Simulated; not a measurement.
## LaN under changes of volume

One of the cells (21.938 Å³/atom); the others are scaled copies at fixed shape and fractional positions:

```
CELL_PARAMETERS angstrom
4.13622 0.00000 0.00000
-2.06811 3.58207 0.00000
0.00000 0.00000 5.92259
ATOMIC_POSITIONS crystal
La 0.66667 0.33333 0.49755
La 0.33333 0.66667 0.99755
N 0.66667 0.33333 0.91245
N 0.33333 0.66667 0.41245
```

The cell comes from a database or a generator and needn't be the stable form of this composition.

| Property | Result |
| --- | --- |
| Program | unnamed code |
| Functional | LDA |
| Potentials or basis | built-in PAW |
| Cutoff | 420 eV (not typed: the program's choice for these potentials) |
| k mesh | 8 × 8 × 5 |
| Occupations | fermi-dirac, width 0.05 eV |
| Spin | no spin polarisation |

```tsv
volume (Å³/atom)	energy over the lowest point (meV/atom)	pressure (GPa)	gap on the mesh (eV)	largest force (eV/Å)
20.621	1.23	1.6	0.88	0.066
21.060	0.00	-0.7	0.92	0.028
21.499	4.73	-2.7	0.96	0.008
21.938	?	?	?	?
22.376	29.66	-6.3	1.02	0.072
22.815	48.92	-7.8	1.04	0.101
23.254	72.05	-9.1	1.06	0.129
```

Task: What does the run at 21.938 Å³/atom give?

Result: Energy over the lowest point 14.77 meV/atom; pressure -4.6 GPa; gap on the mesh 0.99 eV; largest force 0.041 eV/Å.

Worked out: A Birch-Murnaghan fit of order 3 (a polynomial in V^(-2/3)) to the other rows has its minimum at 20.93 Å³/atom with B0 = V·E''(V) = 107 GPa and B' = 4.0 at fixed shape and positions, which overstates the stiffness. It gives 14.81 meV/atom at 21.938 Å³/atom, against the run's 14.77, and -dE/dV = -4.6 GPa, against -4.6. A parabola through the other rows of the gap, of slope 1.48 eV per unit of ln V there, gives 0.99 eV, against the run's 0.99.

Energies are extrapolated to zero smearing.

Caveats: odd divisions of the mesh miss points on the zone boundary, where band edges often lie, so the gap on the mesh can be too wide; spin-orbit coupling is left out, which moves the levels of the heavy elements; the PAW data sets come from PBE, with cores solved anew for the run's functional, which leaves a small shift of forces and pressure.

A mesh can miss the band edges.

Run times: 7 timed runs behind this (LDA single point; inputs of 4 atoms) took 3.1 to 5.3 s of wall time each (median 4.2 s), on 2 threads of Arm Neoverse V1. Launch command: `dft run input.yaml --threads 2 --pin off --max-ram 5632MiB --backend cpu --events-out ev --progress --plain --runs-dir out`. The hosts were shared with other jobs. The program was a development build.
